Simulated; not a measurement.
# From the elastic tensor of TaAl3 at 5 GPa (stress–strain coefficients) to moduli and sound speeds

The calculation used an electronic-structure code, DFT PBEsol, scalar-relativistic, plane waves, PAW. Plane waves to 420 eV; Γ-centred k mesh 16×16×16; Fermi-Dirac smearing of 0.15 eV. No spin polarisation.

It takes space group I4/mmm (No. 139, tetragonal). The conventional cell has a = 3.788 Å, b = 3.788 Å, c = 8.407 Å, α = 90.00°, β = 90.00°, γ = 90.00°. Around Ta (site symmetry 4/mmm) lie 12 Al at 2.68 to 2.83 Å. Al (site symmetry 4/mmm) is surrounded by 4 Ta at 2.68 Å and 8 Al at 2.83 Å. Around Al (site symmetry -4m2) lie 8 Al at 2.68 to 2.83 Å and 4 Ta at 2.83 Å.

In a metal, frequencies and elastic constants depend on the k mesh and the smearing, soft modes and shear constants most. Spin–orbit coupling is left out, which can shift energies with elements as heavy as these. Other phases may be more stable at this pressure.

Relaxed-ion constants (GPa, on the Cartesian axes of the calculation):
```
284.9 120.3  72.3   0.0   0.0   0.0
120.3 284.9  72.3   0.0   0.0   0.0
 72.3  72.3 320.0   0.0   0.0   0.0
  0.0   0.0   0.0 121.9   0.0   0.0
  0.0   0.0   0.0   0.0 121.9   0.0
  0.0   0.0   0.0   0.0   0.0 158.6
```

Density 7.211 g/cm³; 4 atoms in 60.31 Å³.

The values that follow are for a polycrystal of randomly turned grains, by Hill's mean where one number stands.

With S = C⁻¹: B_V = (C11+C22+C33+2(C12+C13+C23))/9, G_V = (C11+C22+C33−C12−C13−C23+3(C44+C55+C66))/15, 1/B_R = S11+S22+S33+2(S12+S13+S23), 15/G_R = 4(S11+S22+S33−S12−S13−S23)+3(S44+S55+S66); Hill is their mean. Then v_l = √((B+4G/3)/ρ), v_t = √(G/ρ), v_m = [(2/v_t³+1/v_l³)/3]^(−1/3) and Θ = (ħ/k_B)·v_m·(6π²n/V)^(1/3) for n atoms in the volume V; E = 9BG/(3B+G), ν = (3B−2G)/(2(3B+G)) and A^U = 5G_V/G_R + B_V/B_R − 6.

```json
{"Bulk modulus, Voigt / Reuss / Hill": "157.7 / 157.7 / 157.7 GPa", "Shear modulus, Voigt / Reuss / Hill": "122.1 / 116.8 / 119.5 GPa", "Young's modulus": "286 GPa", "Poisson ratio": "0.198", "Pugh ratio B/G": "1.32", "Universal anisotropy index": "0.23", "Longitudinal and transverse sound speeds": "6630 and 4071 m/s", "Debye temperature from the mean sound speed": "541 K"}
```